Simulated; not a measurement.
The system is CaF2 (Fluorite).

```
Ca F
1.0
     0.00000    2.73100    2.73100
     2.73100    0.00000    2.73100
     2.73100    2.73100    0.00000
Ca F
1 2
Direct
  0.00000 0.00000 0.00000
  0.75000 0.75000 0.75000
  0.25000 0.25000 0.25000
```

| Item | Value |
| --- | --- |
| Program | unnamed code |
| Task | single point |
| Functional | PBEsol |
| Potentials or basis | all-electron LAPW, scalar-relativistic |
| Cutoff | 260 eV (chosen from the basis error) |
| Basis error allowed | 0.001 eV/atom |
| k mesh | 8 × 8 × 8 |
| Occupations | fermi-dirac, width 0.05 eV |
| Spin | no spin polarisation |

On this cell: pressure -1.9 GPa; largest force zero by symmetry; band gap on the k mesh 7.11 eV, indirect (least direct gap 7.36 eV).

The same run follows on a disturbed copy (atoms moved at random, drawn with an rms of 0.05 Å):

```
CELL_PARAMETERS angstrom
0.00000 2.73100 2.73100
2.73100 0.00000 2.73100
2.73100 2.73100 0.00000
ATOMIC_POSITIONS crystal
Ca 0.01836 0.99261 0.98939
F 0.74299 0.75433 0.75807
F 0.25247 0.23975 0.24184
```

Task: What changes?

Result: The energy moves by +7.3 meV/atom; pressure -1.6 GPa; largest force 0.372 eV/Å; band gap on the k mesh 7.08 eV, indirect (least direct gap 7.34 eV).

Forces on the atoms (eV/Å):
```
Ca   0.151 -0.139 -0.191
F   -0.367  0.022  0.057
F    0.216  0.117  0.135
```

Stress tensor (GPa, compression positive):
```
-1.45  0.02  0.01
 0.02 -1.62  0.78
 0.01  0.78 -1.64
```

A k mesh can miss the band edges.

Of two timed runs behind this (PBEsol single point; inputs of 3 atoms), the shorter took 3 s of wall time and the longer 43 s, on 2 threads of Arm Neoverse V2. Launch command: `dft run input.yaml --threads 2 --pin off --max-ram 8192MiB --backend cpu --events-out ev --progress --plain --runs-dir out`. The hosts were shared, so the times are rough. The program was a development build.
